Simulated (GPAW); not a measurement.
# SiRu (Pm-3m) in GPAW: further runs

The runs below take SiRu through equation of state, one-shot levels on a semilocal density, with revPBE, LDA.

Everything below comes from runs of GPAW 26.7.0. Logs are shortened: lines on timing, memory, paths and dates and some standing lists are left out, and cuts for length are marked. The log counts tension as positive stress, the text compression.

## Step 1: Starting point

The structure is cubic, space group Pm-3m (No. 221). The conventional cell has a = 2.916 Å, b = 2.916 Å, c = 2.916 Å, α = 90.00°, β = 90.00°, γ = 90.00°. Ru (site symmetry m-3m) has 8 Si at 2.53 Å as nearest neighbours. Si (site symmetry m-3m) has 8 Ru at 2.53 Å as nearest neighbours.

The cell comes from a database or a generator and needn't be the stable form of this composition.

## Step 2: Equation of state, revPBE

Contents of run.py:

```python
from ase import Atoms
from ase.eos import EquationOfState
from ase.io import Trajectory
from ase.units import GPa
from gpaw import GPAW, PW

atoms = Atoms(['Ru', 'Si'],
              cell=[[2.91612407, 0.0, 0.0],
                    [0.0, 2.91612407, 0.0],
                    [0.0, 0.0, 2.91612407]],
              scaled_positions=[[0.0, 0.0, 0.0],
                                [0.5, 0.5, 0.5]],
              pbc=True)

traj = Trajectory('eos.traj', 'w')
volumes, energies = [], []
for x in [0.94, 0.96, 0.98, 1.0, 1.02, 1.04, 1.06]:
    a = atoms.copy()
    a.set_cell(atoms.cell * x**(1 / 3), scale_atoms=True)
    calc = GPAW(mode=PW(600),
                xc='revPBE',
                kpts={'size': (9, 9, 9), 'gamma': True},
                occupations={'name': 'fermi-dirac', 'width': 0.05},
                nbands=20,
                convergence={'density': 1e-05, 'energy': 1e-05},
                maxiter=150,
                txt=f'eos-{x:.2f}.txt')
    a.calc = calc
    energies.append(a.get_potential_energy(force_consistent=True))
    volumes.append(a.get_volume())
    p = -a.get_stress()[:3].mean() / GPa
    calc.write(f'eos-{x:.2f}.gpw')
    traj.write(a)
    print(f'{x:.2f} {volumes[-1]:10.4f} A^3 {energies[-1]:14.6f} eV {p:9.3f} GPa', flush=True)

v0, e0, B = EquationOfState(volumes, energies, eos='birchmurnaghan').fit()
print(f'V0 = {v0:.4f} A^3, E0 = {e0:.6f} eV, B0 = {B / GPa:.2f} GPa')
```

Potentials or basis: the program's PAW data sets (release 1.2.1) made for this functional, pw.

Launch:

```console
OMP_NUM_THREADS=1 python run.py
```

What it wrote:

```text
__  _  _
 | _ |_)|_||  |
 |__||  | ||/\| - 26.7.0

Input parameters:
  mode=PW(ecut=600.0),
  convergence={'density': 1e-05, 'energy': 1e-05},
  kpts=MonkhorstPack(size=(9, 9, 9), gamma=True),
  maxiter=150,
  nbands=20,
  occupations=Occupations(name='fermi-dirac', width=0.05),
  xc=XC(name='revPBE')

Diagonalizing LCAO Hamiltonian
Converting LCAO to pw mode
   .------.
  /|      |
 * |      |
 | |  Si  |
 | .------.
 |/      /
 Ru-----*

Atoms  # Å, Bohr magnetons
|   | symbol |        x |        y |        z |    initial magnetic moments |
|---|--------|----------|----------|----------|-----------------------------|
| 0 |     Ru | 0.000000 | 0.000000 | 0.000000 | ( 0.0000,  0.0000,  0.0000) |
| 1 |     Si | 1.428297 | 1.428297 | 1.428297 | ( 0.0000,  0.0000,  0.0000) |

Unit cell  # Å
| periodic |        x |        y |        z |  lengths |    angles |
|----------|----------|----------|----------|----------|-----------|
|      yes | 2.856595 | 0.000000 | 0.000000 | 2.856595 | 90.000000 |
|      yes | 0.000000 | 2.856595 | 0.000000 | 2.856595 | 90.000000 |
|      yes | 0.000000 | 0.000000 | 2.856595 | 2.856595 | 90.000000 |

Number of symmetries: 48
Symmetry operations  # r_c * U_cc + t_c -> r_c
|    | kind |            matrix            |
|----|------|------------------------------|
|  0 |  E   |  1, 0, 0,  0, 1, 0,  0, 0, 1 |
|  1 |  σ   |  1, 0, 0,  0, 1, 0,  0, 0,-1 |
|  2 |  σ   |  1, 0, 0,  0, 0, 1,  0, 1, 0 |
|  3 |  C4  |  1, 0, 0,  0, 0, 1,  0,-1, 0 |
|  4 |  C4  |  1, 0, 0,  0, 0,-1,  0, 1, 0 |
|  5 |  σ   |  1, 0, 0,  0, 0,-1,  0,-1, 0 |
|  6 |  σ   |  1, 0, 0,  0,-1, 0,  0, 0, 1 |
|  7 |  C2  |  1, 0, 0,  0,-1, 0,  0, 0,-1 |
|  8 |  σ   |  0, 1, 0,  1, 0, 0,  0, 0, 1 |
|  9 |  C2  |  0, 1, 0,  1, 0, 0,  0, 0,-1 |
| 10 |  C3  |  0, 1, 0,  0, 0, 1,  1, 0, 0 |
| 11 |  S6  |  0, 1, 0,  0, 0, 1, -1, 0, 0 |
| 12 |  S6  |  0, 1, 0,  0, 0,-1,  1, 0, 0 |
| 13 |  C3  |  0, 1, 0,  0, 0,-1, -1, 0, 0 |
| 14 |  C4  |  0, 1, 0, -1, 0, 0,  0, 0, 1 |
| 15 |  S4  |  0, 1, 0, -1, 0, 0,  0, 0,-1 |
| 16 |  C3  |  0, 0, 1,  1, 0, 0,  0, 1, 0 |
| 17 |  S6  |  0, 0, 1,  1, 0, 0,  0,-1, 0 |
| 18 |  σ   |  0, 0, 1,  0, 1, 0,  1, 0, 0 |
| 19 |  C4  |  0, 0, 1,  0, 1, 0, -1, 0, 0 |
| 20 |  C2  |  0, 0, 1,  0,-1, 0,  1, 0, 0 |
| 21 |  S4  |  0, 0, 1,  0,-1, 0, -1, 0, 0 |
| 22 |  S6  |  0, 0, 1, -1, 0, 0,  0, 1, 0 |
| 23 |  C3  |  0, 0, 1, -1, 0, 0,  0,-1, 0 |
| 24 |  S6  |  0, 0,-1,  1, 0, 0,  0, 1, 0 |
| 25 |  C3  |  0, 0,-1,  1, 0, 0,  0,-1, 0 |
| 26 |  C4  |  0, 0,-1,  0, 1, 0,  1, 0, 0 |
| 27 |  σ   |  0, 0,-1,  0, 1, 0, -1, 0, 0 |
| 28 |  S4  |  0, 0,-1,  0,-1, 0,  1, 0, 0 |
| 29 |  C2  |  0, 0,-1,  0,-1, 0, -1, 0, 0 |
| 30 |  C3  |  0, 0,-1, -1, 0, 0,  0, 1, 0 |
| 31 |  S6  |  0, 0,-1, -1, 0, 0,  0,-1, 0 |
| 32 |  C4  |  0,-1, 0,  1, 0, 0,  0, 0, 1 |
| 33 |  S4  |  0,-1, 0,  1, 0, 0,  0, 0,-1 |
| 34 |  S6  |  0,-1, 0,  0, 0, 1,  1, 0, 0 |
| 35 |  C3  |  0,-1, 0,  0, 0, 1, -1, 0, 0 |
| 36 |  C3  |  0,-1, 0,  0, 0,-1,  1, 0, 0 |
| 37 |  S6  |  0,-1, 0,  0, 0,-1, -1, 0, 0 |
| 38 |  σ   |  0,-1, 0, -1, 0, 0,  0, 0, 1 |
| 39 |  C2  |  0,-1, 0, -1, 0, 0,  0, 0,-1 |
| 40 |  σ   | -1, 0, 0,  0, 1, 0,  0, 0, 1 |
| 41 |  C2  | -1, 0, 0,  0, 1, 0,  0, 0,-1 |
| 42 |  C2  | -1, 0, 0,  0, 0, 1,  0, 1, 0 |
| 43 |  S4  | -1, 0, 0,  0, 0, 1,  0,-1, 0 |
| 44 |  S4  | -1, 0, 0,  0, 0,-1,  0, 1, 0 |
| 45 |  C2  | -1, 0, 0,  0, 0,-1,  0,-1, 0 |
| 46 |  C2  | -1, 0, 0,  0,-1, 0,  0, 0, 1 |
| 47 |  i   | -1, 0, 0,  0,-1, 0,  0, 0,-1 |

BZ-sampling:
  Number of BZ points: 729
  Number of IBZ points: 35

  Monkhorst-Pack size: [9, 9, 9]
  Monkhorst-Pack shift: [0, 0, 0]

K-points  # in reciprocal-cell coordinates
|     |                                coordinates |     weight |
|-----|--------------------------------------------|------------|
|   0 | (  0.00000000,   0.00000000,   0.00000000) | 0.00137174 |
|   1 | (  0.11111111,   0.00000000,   0.00000000) | 0.00823045 |
|   2 | (  0.11111111,   0.11111111,   0.00000000) | 0.01646091 |
|   3 | (  0.11111111,   0.11111111,   0.11111111) | 0.01097394 |
|   4 | (  0.22222222,   0.00000000,   0.00000000) | 0.00823045 |
|   5 | (  0.22222222,   0.11111111,   0.00000000) | 0.03292181 |
|   6 | (  0.22222222,   0.11111111,   0.11111111) | 0.03292181 |
|   7 | (  0.22222222,   0.22222222,   0.00000000) | 0.01646091 |
|   8 | (  0.22222222,   0.22222222,   0.11111111) | 0.03292181 |
|   9 | (  0.22222222,   0.22222222,   0.22222222) | 0.01097394 |
| ... |                                            |            |
|  34 | (  0.44444444,   0.44444444,   0.44444444) | 0.01097394 |

Plane wave coefficients: 792
Cutoff: 600.0 eV

Spin-components: 1 (collinear spins)
Bands:           20
Projectors:      11
Spin-degeneracy: 2
Datatype:        complex128

Parallelization:
  kpt:    1
  domain: 1
  band:   1

Density:
  Valence electrons: 20.0
  Components: 1
  Grid points: [18 18 18]
  Charge: 0.0  # |e|

Potential:
  Grid points: [18 18 18]

species:
  Ru:
    name:    Ruthenium
    Z:       44.0
    valence: 16
    core:    28
    charge:  0.0  # [|e|]
    compensation charges:
      type: gauss
      rc: 0.39  # [Å]
      lmax: 2
    cutoffs:
      filter: 2.16  # [Å]
      core: 1.30  # [Å]
    projectors
    | kind |    occ | energy [eV] | rcut [Å] |
    |------|--------|-------------|----------|
    |   4s |  2.000 |     -76.253 |    1.281 |
    |   5s |  1.000 |      -4.137 |    1.281 |
    |   4p |  6.000 |     -46.367 |    1.286 |
    |   5p |  0.000 |      -0.879 |    1.286 |
    |   4d |  7.000 |      -5.145 |    1.254 |
    |    d |        |      22.067 |    1.254 |

    Using partial waves for Ru as LCAO basis

  Si:
    name:    Silicon
    Z:       14.0
    valence: 4
    core:    10
    charge:  0.0  # [|e|]
    compensation charges:
      type: gauss
      rc: 0.33  # [Å]
      lmax: 2
    cutoffs:
      filter: 1.86  # [Å]
      core: 2.06  # [Å]
    projectors
    | kind |    occ | energy [eV] | rcut [Å] |
    |------|--------|-------------|----------|
    |   3s |  2.000 |     -10.782 |    1.058 |
    |   3p |  2.000 |      -4.060 |    1.058 |
    |    s |        |      16.430 |    1.058 |
    |    p |        |      23.151 |    1.058 |
    |    d |        |       0.000 |    1.058 |

    Using partial waves for Si as LCAO basis

Reference energy: -131139.651289  # eV

eigensolver:
  PPCG
  Converge bands: occupied
  niter=2

density mixing:
  MSR1-Mixer
  Pratt-step length: 0.05
  Maximum mixing coefficient: 0.75
  Old densities: 10
  SVD Regularization: 0.005
  Good broyden scale: 1.0
  Trust region scale: 1.0
  Backstep threshold: 4.0
  History deletion threshold: 6.0
  Fourier metric: weight=20.0, sigma=0.015

occupation numbers:
  Fermi-Dirac:
    width: 0.0500  # eV

poisson solver:
  ecut: 4800.0  # eV

xc functional:
  name: revPBE with 2 nearest neighbor stencil

convergence criteria:
- Maximum integral of absolute [dens]ity change: 1e-05 electrons / valence electron
- Maximum [total energy] change in last 3 cyles: 1e-05 eV / valence electron
- Maximum integral of absolute [eigenst]ate change: 4e-08 eV^2 / valence electron
maximum number of iterations: 150

SCF iterations
|iter     | |      energy | eigst |  dens |
|---------|-|-------------|-------|-------|
|iter:   1| |  -15.836283 | +0.54 |       |
|iter:   2| |  -15.570312 | -2.53 | -1.06 |
|iter:   3| |  -15.041902 | -1.84 | -1.13 |
|iter:   4| |  -15.042158 | -3.34 | -1.71 |
|iter:   5| |  -15.045111 | -3.48 | -1.95 |
|iter:   6| |  -15.045349 | -4.91 | -2.78 |
|iter:   7| |  -15.045377 | -5.75 | -3.38 |
|iter:   8| |  -15.045379c| -7.81c| -4.13 |
|iter:   9| |  -15.045379c| -7.54c| -4.65 |
|iter:  10| |  -15.045379c| -8.42c| -5.70c|

Converged in 10 steps
Energy contributions relative to reference atoms: (reference = -131139.651289)

Energy contributions:
  Kinetic:          18.321059
  Coulomb:         -16.195291
  Zero:             -0.265531
  External:          0.000000
  Xc:              -16.903657
  Entropy:          -0.003921
  Spinorbit:         0.000000
  ----------------------------
  Free energy:     -15.047340
  Extrapolated:    -15.045379

dipole moment: (-9.910365, -9.910365, -9.910365)  # |e|*Ang

Fermi level: 14.613
Eigenvalues  # (at kpt = [0.000, 0.000, 0.000])
| band index |      eig [eV] | occ [0-2] |
|------------|---------------|-----------|
|          0 |       -58.510 |     2.000 |
|        ... |               |           |
|          2 |       -28.472 |     2.000 |
|          3 |       -28.472 |     2.000 |
|          4 |         0.799 |     2.000 |
|          5 |         8.900 |     2.000 |
|          6 |         8.900 |     2.000 |
|          7 |        13.532 |     2.000 |
[... 8 lines left out ...]
|         16 |        34.196 |     0.000 |
|         17 |        34.196 |     0.000 |
|        ... |               |           |
|         19 |        34.580 |     0.000 |

No gap
No difference between direct/indirect transitions

Stress tensor  # eV/Ang^3
|         x |         y |         z |
|-----------|-----------|-----------|
| -0.188417 |  0.000000 |  0.000000 |
|  0.000000 | -0.188417 |  0.000000 |
|  0.000000 |  0.000000 | -0.188417 |

# Writing to eos-0.94.gpw (mode='')
```

stdout:

```text
0.94    23.3102 A^3     -15.047340 eV    30.188 GPa
0.96    23.8062 A^3     -15.129420 eV    22.654 GPa
0.98    24.3021 A^3     -15.189307 eV    15.837 GPa
1.00    24.7981 A^3     -15.229081 eV     9.667 GPa
1.02    25.2940 A^3     -15.250692 eV     4.111 GPa
1.04    25.7900 A^3     -15.256005 eV    -0.876 GPa
1.06    26.2860 A^3     -15.246701 eV    -5.344 GPa
V0 = 25.7143 A^3, E0 = -15.256216 eV, B0 = 250.01 GPa
```

eos-0.98.txt:

```text
SCF iterations
|iter     | |      energy | eigst |  dens |
|---------|-|-------------|-------|-------|
|iter:   1| |  -15.981104 | +0.52 |       |
|iter:   2| |  -15.707098 | -2.50 | -1.05 |
|iter:   3| |  -15.188022 | -1.85 | -1.13 |
|iter:   4| |  -15.185280 | -3.38 | -1.68 |
|iter:   5| |  -15.187335 | -3.45 | -1.93 |
[... 43 lines left out ...]
|         16 |        33.245 |     0.000 |
|         17 |        33.401 |     0.000 |
|        ... |               |           |
|         19 |        33.404 |     0.000 |

No gap
No difference between direct/indirect transitions

Stress tensor  # eV/Ang^3
|         x |         y |         z |
|-----------|-----------|-----------|
| -0.098846 |  0.000000 |  0.000000 |
|  0.000000 | -0.098846 |  0.000000 |
|  0.000000 |  0.000000 | -0.098846 |

# Writing to eos-0.98.gpw (mode='')
```

It took 72 s on 1 thread of Arm Neoverse V2, shared host; peak memory 0.18 GiB.

Results:

| Property | Result |
| --- | --- |
| Equilibrium volume | 12.86 Å³/atom |
| Bulk modulus | 250 GPa |
| Pressure derivative of the bulk modulus | 4.4 |

Energy against volume, from the lowest point:
```csv
volume (Å³/atom),energy (meV/atom)
11.655,104.33
11.903,63.29
12.151,33.35
12.399,13.46
12.647,2.66
12.895,0.00
13.143,4.65
```

(Part 1 of 2 ends here.)
